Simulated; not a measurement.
## Compressing YIn₃: a fit and a missing row

YIn₃, Pm-3m, a = 4.652 Å. The structure is a COD entry; whether it is the stable form wasn't checked. The program: PBE, PAW, 420 eV, Γ-centred 10×10×10 mesh on 4 atoms, Gaussian smearing 0.10 eV; no spin polarisation. Symmetry fixes shape and atoms, so the cell is only scaled; pressure is positive in compression.

| V (Å³/atom) | P (GPa) |
| --- | --- |
| 22.145 | 9.32 |
| 22.900 | ? |
| 23.655 | 3.87 |
| 24.410 | 1.77 |
| 25.165 | 0.00 |
| 25.920 | -1.50 |
| 26.675 | -2.76 |
| 27.681 | -4.13 |

Problem. Take V0 = 25.165 Å³/atom, fit the third-order Birch–Murnaghan form to the other rows, and predict the missing pressure.

Solution. With the Eulerian strain f = ½[(V0/V)^(2/3) − 1] and y = P/[3f(1 + 2f)^(5/2)], the form is the line y = B0 + 1.5 B0 (B0′ − 4) f. Rows (f, y): 0.04448, 56.4; 0.02106, 55.3; 0.01026, 54.7; -0.00976, 53.8; -0.01905, 53.2; -0.03078, 52.4. Means f = 0.002702, y = 54.300; Σ(Δf)² = 0.003889, ΣΔfΔy = 0.2029; the slope is their ratio. y = 54.16 + 52.17 f GPa, so B0 = 54.2 GPa and B0′ = 4 + 2 × (52.17)/(3 × 54.16) = 4.64. At V = 22.900, f = 0.03245, y = 55.85 and P = 6.36 GPa. The run gave 6.36 GPa, the same to the digits shown.

Wall times with 4 atoms in the input, where recorded: PBE single point (7 runs), 6.7 to 9 s each on one thread (processor not recorded); PBE cell relaxation, 62 s on one thread of Intel Xeon Platinum 8488C (Sapphire Rapids). This isn't a like-for-like benchmark. Some hosts were shared, and the program was a development build.
